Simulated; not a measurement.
## Bands of MgSe

```
Mg Se
1.0
     4.22147    0.00000    0.00000
    -2.11073    3.65590    0.00000
     0.00000    0.00000    6.81672
Mg Se
2 2
Direct
  0.66667 0.33333 0.49831
  0.33333 0.66667 0.99831
  0.66667 0.33333 0.87669
  0.33333 0.66667 0.37669
```

Atom numbers follow the list: Mg1, Mg2, Se3, Se4.

Structure from Materials Project entry mp-1018040 (possibly hypothetical), not relaxed further.

All numbers below come from DFT, PBEsol, all-electron LAPW, scalar-relativistic.

Numerical set-up: a Γ-centred 7×7×4 k mesh, Fermi–Dirac smearing of 0.01 eV, basis error target 0.5 meV/atom, no spin polarisation.

Points in fractions of the reciprocal vectors of this cell: Γ (0, 0, 0), M (0.5, 0, 0), K (0.333, 0.333, 0), A (0, 0, 0.5), L (0.5, 0, 0.5), H (0.333, 0.333, 0.5). The path joins them by straight lines in the order Γ–M–K–Γ–A–L–H–A–L; legs that retrace an earlier one aren't tabulated. Energies are in eV from the top of the valence band.

Question: Is there a gap, and where are the band edges?

Answer: 2.52 eV, direct at Γ.

Question: List the levels between -14 and 6.5 eV at the symmetry points.

Answer: 
Γ: -11.70, -11.11, -3.29, -0.50 (×2), -0.06 (×2), 0.00, 2.52, 3.83
M: -11.14, -10.95, -3.07, -2.54, -1.94, -1.22, -0.97, -0.43, 4.07, 4.57, 5.06
K: -11.00 (×2), -2.46, -2.41 (×2), -1.39 (×2), -1.37, 4.25
A: -11.42 (×2), -2.04 (×2), -0.29 (×4), 4.07 (×2)
L: -11.04 (×2), -3.16 (×2), -0.86 (×2), -0.85 (×2), 3.94 (×2), 5.52 (×2)
H: -10.99 (×2), -2.87 (×2), -1.99 (×2), -0.56 (×2), 4.94 (×2), 5.86 (×2)

Kohn–Sham gaps of semilocal functionals usually fall short of measured ones.

The run behind this (4 atoms in its input) needed 80 s on one thread of Arm Neoverse V1, with a peak memory of 0.38 GiB. Command: `dft run input.yaml --threads 1 --pin off --max-ram 6144MiB --backend cpu --events-out ev --progress --plain --runs-dir out`. The host was shared with other jobs. The program was a development build.
